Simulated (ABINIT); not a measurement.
Crystal: MnPt.

```
CELL_PARAMETERS angstrom
2.83000 0.00000 0.00000
0.00000 2.83000 0.00000
0.00000 0.00000 3.66000
ATOMIC_POSITIONS crystal
Pt 0.50000 0.50000 0.50000
Mn 0.00000 0.00000 0.00000
```

Base run:

- Program: ABINIT 10.8.3 (patched build)
- Functional: PBE
- Potentials or basis: JTH PAW PBE v2.0
- Cutoff: 707 eV
- k mesh: 7 × 7 × 6
- Occupations: fermi-dirac, width 0.05 eV
- Spin: collinear spin, ferromagnetic start
- Starting moments: [0.0, 4.0] μB

Its results: band gap on the k mesh none (metal or under the smearing width); pressure 5.7 GPa; net moment 4.25 μB per cell; site moments Pt +0.38; Mn +3.67 μB.

The run is repeated on the same cell with these changes: potentials or basis from JTH PAW PBE v2.0 to SPMS NC PBE v1.0; cutoff from 707 eV to 1088 eV; valence electrons from 25 to 33. What comes out?

Band gap on the k mesh none (metal or under the smearing width); pressure 6.3 GPa; net moment 4.33 μB per cell; site moments Pt +0.39; Mn +3.67 μB.

Run times: of two timed runs behind this (PBE single point; inputs of 2 atoms), the shorter needed 1.8 min of wall time and the longer 3.3 min, on one thread of Arm Neoverse V1. Launch command: `abinit run.abi > log 2>&1`. The hosts were shared with other jobs.
